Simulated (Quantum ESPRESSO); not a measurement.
# NiO2 (R-3m) in Quantum ESPRESSO: further runs

One crystal, NiO2, is run at these levels: LDA; tasks: single point, equation of state.

All numbers are computed with Quantum ESPRESSO 7.5; they aren't measurements. Logs are shortened: lines on timing, memory, paths and dates and some standing lists are left out, and cuts for length are marked.

### 1 Starting point

It takes space group R-3m (No. 166, trigonal). Conventional cell: a = 2.804 Å, b = 2.804 Å, c = 20.923 Å, α = 90.00°, β = 90.00°, γ = 120.00°. Around Ni (site symmetry -3m) lie 6 O at 1.88 Å. Around O (site symmetry 3m) lie 3 Ni at 1.88 Å.

The cell comes from a database or a generator and needn't be the stable form of this composition.

### 2 Single point, LDA, collinear spin, ferromagnetic start, 14.88 Å³/atom

pw.in reads:

```
&CONTROL
  calculation = 'scf'
  prefix = 'pwscf'
  outdir = './tmp'
  pseudo_dir = './pseudo'
  tstress = .true.
  disk_io = 'nowf'
/
&SYSTEM
  ibrav = 0
  nat = 3
  ntyp = 2
  ecutwfc = 45
  ecutrho = 360
  nbnd = 25
  occupations = 'smearing'
  smearing = 'fd'
  degauss = 0.00367493
  nspin = 2
  starting_magnetization(1) = 0.0556
  starting_magnetization(2) = 0
/
&ELECTRONS
  conv_thr = 6d-10
  electron_maxstep = 120
  mixing_beta = 0.3
/
ATOMIC_SPECIES
Ni    58.6934 ni_lda_v1.4.uspp.F.UPF
O     15.9990 o_lda_v1.2.uspp.F.UPF
CELL_PARAMETERS angstrom
   1.3735059906    0.7929940534    6.8319222610
  -1.3735059906    0.7929940534    6.8319222610
   0.0000000000   -1.5859881068    6.8319222610
ATOMIC_POSITIONS crystal
Ni     0.0000000000    0.0000000000    0.0000000000
O      0.3787890000    0.3787890000    0.3787890000
O      0.6212110000    0.6212110000    0.6212110000
K_POINTS automatic
9 9 9 0 0 0
```

Potentials or basis: GBRV 1.5 LDA.

Command:

```console
$ OMP_NUM_THREADS=1 mpirun -n 2 pw.x -nk 2 -in pw.in > pw.out
```

pw.out:

```text
This program is part of the open-source Quantum ESPRESSO suite
     for quantum simulation of materials; please cite
[... 13 lines left out ...]
     --------------------
     sticks:   dense  smooth     PW     G-vecs:    dense   smooth      PW
     Sum        1929     965    339                34799    12259    2571

     Using Slab Decomposition

     bravais-lattice index     =            0
     lattice parameter (alat)  =      13.2538  a.u.
     unit-cell volume          =     301.2945 (a.u.)^3
     number of atoms/cell      =            3
     number of atomic types    =            2
     number of electrons       =        30.00
     number of Kohn-Sham states=           25
     kinetic-energy cutoff     =      45.0000  Ry
     charge density cutoff     =     360.0000  Ry
     scf convergence threshold =      6.0E-10
     mixing beta               =       0.3000
     number of iterations used =            8  plain     mixing
     Exchange-correlation= SLA  PZ   NOGX NOGC
                           (   1   1   0   0   0   0   0)

     celldm(1)=  13.253774  celldm(2)=   0.000000  celldm(3)=   0.000000
     celldm(4)=   0.000000  celldm(5)=   0.000000  celldm(6)=   0.000000

     crystal axes: (cart. coord. in units of alat)
               a(1) = (   0.195835   0.113065   0.974097 )
               a(2) = (  -0.195835   0.113065   0.974097 )
               a(3) = (   0.000000  -0.226131   0.974097 )

     reciprocal axes: (cart. coord. in units 2 pi/alat)
               b(1) = (  2.553172  1.474075  0.342197 )
               b(2) = ( -2.553172  1.474075  0.342197 )
               b(3) = ( -0.000000 -2.948150  0.342197 )

     PseudoPot. # 1 for Ni read from file:
     ni_lda_v1.4.uspp.F.UPF
     Pseudo is Ultrasoft + core correction, Zval = 18.0
     Generated by new atomic code, or converted to UPF format
     Using radial grid of  865 points,  6 beta functions with:
                l(1) =   0
                l(2) =   0
                l(3) =   1
                l(4) =   1
                l(5) =   2
                l(6) =   2
     Q(r) pseudized with 10 coefficients,  rinner =    0.980   0.980   0.980
                                                       0.980   0.980

     PseudoPot. # 2 for O  read from file:
     o_lda_v1.2.uspp.F.UPF
     Pseudo is Ultrasoft + core correction, Zval =  6.0
     Generated by new atomic code, or converted to UPF format
     Using radial grid of  737 points,  5 beta functions with:
                l(1) =   0
                l(2) =   0
                l(3) =   1
                l(4) =   1
                l(5) =   2
     Q(r) pseudized with  8 coefficients,  rinner =    0.900   0.900   0.900
                                                       0.900   0.900

     atomic species   valence    mass     pseudopotential
     Ni               18.00    58.69340     Ni( 1.00)
     O                 6.00    15.99900     O ( 1.00)

     Starting magnetic structure
     atomic species   magnetization
     Ni              0.056
     O               0.000

     12 Sym. Ops., with inversion, found

   Cartesian axes

     site n.     atom                  positions (alat units)
         1        Ni     tau(   1) = (   0.0000000   0.0000000   0.0000000  )
         2        O      tau(   2) = (  -0.0000000   0.0000000   1.1069317  )
         3        O      tau(   3) = (  -0.0000000  -0.0000000   1.8153593  )

     number of k points=    85  Fermi-Dirac smearing, width (Ry)=  0.0037
                       cart. coord. in units 2pi/alat
        k(    1) = (   0.0000000   0.0000000   0.0000000), wk =   0.0013717
        k(    2) = (  -0.0000000  -0.3275722   0.0380219), wk =   0.0082305
        k(    3) = (  -0.0000000  -0.6551444   0.0760438), wk =   0.0082305
        k(    4) = (  -0.0000000  -0.9827165   0.1140658), wk =   0.0082305
        k(    5) = (  -0.0000000  -1.3102887   0.1520877), wk =   0.0082305
        k(    6) = (  -0.2836858  -0.1637861   0.0760438), wk =   0.0082305
[... 77 lines left out ...]
        k(   84) = (  -0.0000000  -0.0000000   0.4562630), wk =   0.0027435
        k(   85) = (   0.0000000   2.6205774   0.1520877), wk =   0.0082305

     Dense  grid:    34799 G-vectors     FFT dimensions: (  81,  81,  81)

     Smooth grid:    12259 G-vectors     FFT dimensions: (  60,  60,  60)

     Check: negative core charge=   -0.000003
     Generating pointlists ...
     new r_m :   0.1082 (alat units)  1.4338 (a.u.) for type    1
     new r_m :   0.1082 (alat units)  1.4338 (a.u.) for type    2

     Initial potential from superposition of free atoms

     starting charge      28.0000, renormalised to      30.0000
     Starting wfcs are   21 randomized atomic wfcs +    4 random wfcs

     Self-consistent Calculation

     iteration #  1     ecut=    45.00 Ry     beta= 0.30
     Davidson diagonalization with overlap
     ethr =  1.00E-02,  avg # of iterations =  5.9

     total energy              =    -392.77180672 Ry
     estimated scf accuracy    <      40.96902954 Ry

     total magnetization       =     0.54 Bohr mag/cell
     absolute magnetization    =     0.54 Bohr mag/cell

     iteration #  2     ecut=    45.00 Ry     beta= 0.30
     Davidson diagonalization with overlap
     ethr =  1.00E-02,  avg # of iterations =  3.0

     total energy              =    -406.91912937 Ry
     estimated scf accuracy    <      22.19888553 Ry

     total magnetization       =     0.06 Bohr mag/cell
     absolute magnetization    =     0.07 Bohr mag/cell

     iteration #  3     ecut=    45.00 Ry     beta= 0.30
     Davidson diagonalization with overlap
     ethr =  1.00E-02,  avg # of iterations =  2.0

     total energy              =    -407.13981752 Ry
     estimated scf accuracy    <       3.48305335 Ry

     total magnetization       =     0.04 Bohr mag/cell
     absolute magnetization    =     0.13 Bohr mag/cell

     iteration #  4     ecut=    45.00 Ry     beta= 0.30
     Davidson diagonalization with overlap
     ethr =  1.00E-02,  avg # of iterations =  1.6

     total energy              =    -407.77534690 Ry
     estimated scf accuracy    <       0.81742582 Ry

     total magnetization       =     0.00 Bohr mag/cell
     absolute magnetization    =     0.16 Bohr mag/cell

     iteration #  5     ecut=    45.00 Ry     beta= 0.30
     Davidson diagonalization with overlap
     ethr =  2.72E-03,  avg # of iterations =  1.0

     total energy              =    -407.66357472 Ry
     estimated scf accuracy    <       0.67530854 Ry

     total magnetization       =     0.00 Bohr mag/cell
     absolute magnetization    =     0.16 Bohr mag/cell

     iteration #  6     ecut=    45.00 Ry     beta= 0.30
     Davidson diagonalization with overlap
     ethr =  2.25E-03,  avg # of iterations =  1.3

     total energy              =    -407.59489514 Ry
     estimated scf accuracy    <       0.18159467 Ry

     total magnetization       =     0.00 Bohr mag/cell
     absolute magnetization    =     0.15 Bohr mag/cell

     iteration #  7     ecut=    45.00 Ry     beta= 0.30
     Davidson diagonalization with overlap
     ethr =  6.05E-04,  avg # of iterations =  2.5

     total energy              =    -407.60220689 Ry
     estimated scf accuracy    <       0.19872276 Ry

     total magnetization       =     0.00 Bohr mag/cell
     absolute magnetization    =     0.08 Bohr mag/cell

     iteration #  8     ecut=    45.00 Ry     beta= 0.30
     Davidson diagonalization with overlap
     ethr =  6.05E-04,  avg # of iterations =  1.0

     negative rho (up, down):  1.178E-04 1.275E-04

     total energy              =    -407.63576811 Ry
     estimated scf accuracy    <       0.04417823 Ry

     total magnetization       =     0.00 Bohr mag/cell
     absolute magnetization    =     0.07 Bohr mag/cell

     iteration #  9     ecut=    45.00 Ry     beta= 0.30
     Davidson diagonalization with overlap
     ethr =  1.47E-04,  avg # of iterations =  1.5

     negative rho (up, down):  2.023E-05 2.359E-05

     total energy              =    -407.63722038 Ry
     estimated scf accuracy    <       0.00494149 Ry

     total magnetization       =     0.00 Bohr mag/cell
     absolute magnetization    =     0.02 Bohr mag/cell

     iteration # 10     ecut=    45.00 Ry     beta= 0.30
     Davidson diagonalization with overlap
     ethr =  1.65E-05,  avg # of iterations =  2.3

     total energy              =    -407.63784697 Ry
     estimated scf accuracy    <       0.00025059 Ry

     total magnetization       =     0.00 Bohr mag/cell
     absolute magnetization    =     0.02 Bohr mag/cell

     iteration # 11     ecut=    45.00 Ry     beta= 0.30
     Davidson diagonalization with overlap
     ethr =  8.35E-07,  avg # of iterations =  3.1

     total energy              =    -407.63751144 Ry
     estimated scf accuracy    <       0.00191345 Ry

     total magnetization       =     0.00 Bohr mag/cell
     absolute magnetization    =     0.01 Bohr mag/cell

     iteration # 12     ecut=    45.00 Ry     beta= 0.30
     Davidson diagonalization with overlap
     ethr =  8.35E-07,  avg # of iterations =  2.0

     total energy              =    -407.63778159 Ry
     estimated scf accuracy    <       0.00016121 Ry

     total magnetization       =     0.00 Bohr mag/cell
     absolute magnetization    =     0.00 Bohr mag/cell

     iteration # 13     ecut=    45.00 Ry     beta= 0.30
     Davidson diagonalization with overlap
     ethr =  5.37E-07,  avg # of iterations =  1.0

     total energy              =    -407.63779927 Ry
     estimated scf accuracy    <       0.00000190 Ry

     total magnetization       =     0.00 Bohr mag/cell
     absolute magnetization    =     0.00 Bohr mag/cell

     iteration # 14     ecut=    45.00 Ry     beta= 0.30
     Davidson diagonalization with overlap
     ethr =  6.33E-09,  avg # of iterations =  2.0

     total energy              =    -407.63779933 Ry
     estimated scf accuracy    <       0.00000037 Ry

     total magnetization       =     0.00 Bohr mag/cell
     absolute magnetization    =     0.00 Bohr mag/cell

     iteration # 15     ecut=    45.00 Ry     beta= 0.30
     Davidson diagonalization with overlap
     ethr =  1.25E-09,  avg # of iterations =  2.0

     total energy              =    -407.63779940 Ry
     estimated scf accuracy    <       0.00000023 Ry

     total magnetization       =    -0.00 Bohr mag/cell
     absolute magnetization    =     0.00 Bohr mag/cell

     iteration # 16     ecut=    45.00 Ry     beta= 0.30
     Davidson diagonalization with overlap
     ethr =  7.52E-10,  avg # of iterations =  1.9

     total energy              =    -407.63779943 Ry
     estimated scf accuracy    <          2.3E-09 Ry

     total magnetization       =    -0.00 Bohr mag/cell
     absolute magnetization    =     0.00 Bohr mag/cell

     iteration # 17     ecut=    45.00 Ry     beta= 0.30
     Davidson diagonalization with overlap
     ethr =  7.69E-12,  avg # of iterations =  2.0

     Magnetic moment per site  (integrated on atomic sphere of radius R)
     atom   1 (R=0.108)  charge= 14.9892  magn=  0.0000
     atom   2 (R=0.108)  charge=  5.0136  magn= -0.0000
     atom   3 (R=0.108)  charge=  5.0136  magn= -0.0000

     End of self-consistent calculation

     Number of k-points >= 100: set verbosity='high' to print the bands.

     the Fermi energy is     2.8823 ev

!    total energy              =    -407.63779943 Ry
     estimated scf accuracy    <          4.6E-10 Ry
     smearing contrib. (-TS)   =      -0.00000002 Ry
     internal energy E=F+TS    =    -407.63779942 Ry

     The total energy is F=E-TS. E is the sum of the following terms:
     one-electron contribution =    -640.78139763 Ry
     hartree contribution      =     327.45049031 Ry
     xc contribution           =     -49.16354971 Ry
     ewald contribution        =     -45.14334239 Ry

     total magnetization       =    -0.00 Bohr mag/cell
     absolute magnetization    =     0.00 Bohr mag/cell

     convergence has been achieved in  17 iterations

     Computing stress (Cartesian axis) and pressure

          total   stress  (Ry/bohr**3)                   (kbar)     P=        8.10
   0.00009093   0.00000000  -0.00000000           13.38        0.00       -0.00
   0.00000000   0.00009093   0.00000000            0.00       13.38        0.00
   0.00000000  -0.00000000  -0.00001672            0.00       -0.00       -2.46

=------------------------------------------------------------------------------=
   JOB DONE.
=------------------------------------------------------------------------------=
```

Wall time 1.9 min (2 MPI ranks of AMD EPYC 9R45 (Zen 5), shared host); peak memory 0.48 GiB.

Results:

- Free energy: -5546.1948 eV
- Pressure: 0.8 GPa
- Band gap on the k mesh: 1.42 eV, indirect (least direct gap 1.56 eV)
- Net moment: 0.00 μB per cell
- Absolute moment: 0.00 μB per cell
- Valence electrons inside the program's atomic spheres: Ni 14.99; O 5.01

Caveat: an odd mesh through Γ misses points on the zone boundary, where band edges often lie.

### 3 Single point, LDA, collinear spin, ferromagnetic start, 15.20 Å³/atom

pw.in: that of step 2 with these lines changed.

```diff
@@ -31,5 +31,5 @@
 CELL_PARAMETERS angstrom
-   1.3735059906    0.7929940534    6.8319222610
-  -1.3735059906    0.7929940534    6.8319222610
-   0.0000000000   -1.5859881068    6.8319222610
+   1.3831788867    0.7985787026    6.8800359748
+  -1.3831788867    0.7985787026    6.8800359748
+   0.0000000000   -1.5971574051    6.8800359748
 ATOMIC_POSITIONS crystal
```

Potentials or basis: GBRV 1.5 LDA.

Command:

```console
$ OMP_NUM_THREADS=1 mpirun -n 2 pw.x -nk 2 -in pw.in > pw.out
```

Run time: 2 min. Hardware: 2 MPI ranks of AMD EPYC 9R45 (Zen 5), shared host; peak memory 0.48 GiB.

It converged, with:

* Free energy: -5546.1916 eV
* Pressure: -2.2 GPa
* Band gap on the k mesh: 1.38 eV, indirect (least direct gap 1.52 eV)
* Net moment: 0.00 μB per cell
* Absolute moment: 0.00 μB per cell
* Valence electrons inside the program's atomic spheres: Ni 15.02; O 5.03

Caveat: an odd mesh through Γ misses points on the zone boundary, where band edges often lie.

[end of part 1 of 2]
